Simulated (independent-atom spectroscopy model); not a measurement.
Calculated with the Sherman equation for a thick sample under monochromatic light: primary fluorescence only, ideal detector. Only a fixed set of main lines is modelled (Kα, Kβ; from Sc Lℓ, Lη, Lα, Lβ1-4,6,15, Lγ1-3; from Gd Mα and Mβ, which are rough), and Siegbahn partners within 80 eV are merged at their weighted mean. Lines under 1 keV or 0.3 % are left out. Conditions: 40 keV photons, incidence 45°, take-off 45° from the surface.

**Question.** Which composition gives this spectrum?

```
energy (keV)  relative intensity
      10.532                61.7
      11.724                11.5
      11.864                0.44
      17.374                51.7
      17.479               100.0
      19.601                32.8
      19.965                 5.1
```

A. Mo₅As₄
B. MoAs₂
C. MoAs
D. Mo₂As₃

**Answer.** D. Assignments: 10.532 As Kα1,2, 11.724 As Kβ1,3, 11.864 As Kβ2, 17.374 Mo Kα2, 17.479 Mo Kα1, 19.601 Mo Kβ1,3, 19.965 Mo Kβ2. In a thick sample the intensity ratios also depend on absorption in the matrix, so the composition follows only by matching a full calculation.
